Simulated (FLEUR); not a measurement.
## CrB in FLEUR: the effect of Hubbard term

The system is CrB.

```
Cr B
1.0
     1.48450   -3.92900    0.00000
     1.48450    3.92900    0.00000
     0.00000    0.00000    2.93200
Cr B
2 2
Direct
  0.14450 0.85550 0.25000
  0.85550 0.14450 0.75000
  0.43500 0.56500 0.25000
  0.56500 0.43500 0.75000
```

Alike in all runs:

```yaml
Program: FLEUR MaX-R8.1 (later development tree)
Task: single point
Functional: PBEsol
Potentials_or_basis: all-electron
Basis: FLAPW
Kmax: 4.65 1/bohr
k_mesh: 8 × 8 × 7
Occupations: fermi-dirac, width 0.05 eV
Spin: collinear spin, ferromagnetic start
Starting_moments: "[3.001, 3.001, 0.0, 0.0] μB"
Gmax: 14.4 1/bohr
Muffin-tin_radii: Cr 2.23, B 1.55 bohr
lmax: Cr 9, B 8
lnonsphr: Cr 9, B 8
Local_orbitals_a_species: Cr 4, B 3
Max_iterations: 100
```

| Hubbard term | moment (μB) |
| --- | --- |
| Cr d U = 3 eV | 2.03 |
| Cr d U = 4 eV | ? |
| Cr d U = 5 eV | 3.20 |
| Cr d U = 6 eV | 4.55 |

Q: What does the run with Hubbard term Cr d U = 4 eV give?

A: Moment 2.64 μB.

Worked out: A straight line through the other rows of the moment, of slope 0.804 μB per eV, gives 2.72 μB, against the run's 2.64.

Caveats: the U is typed as a test and isn't derived for this compound.

Timing: 4 timed runs behind this (PBEsol+U single point; inputs of 4 atoms) took 10 to 18 min of wall time each, on one thread of Intel Xeon Platinum 8259CL (Skylake/Cascade Lake). Launch command: `inpgen -f crystal.txt -profile fastHighL; fleur_MPI`. The hosts were shared with other jobs.
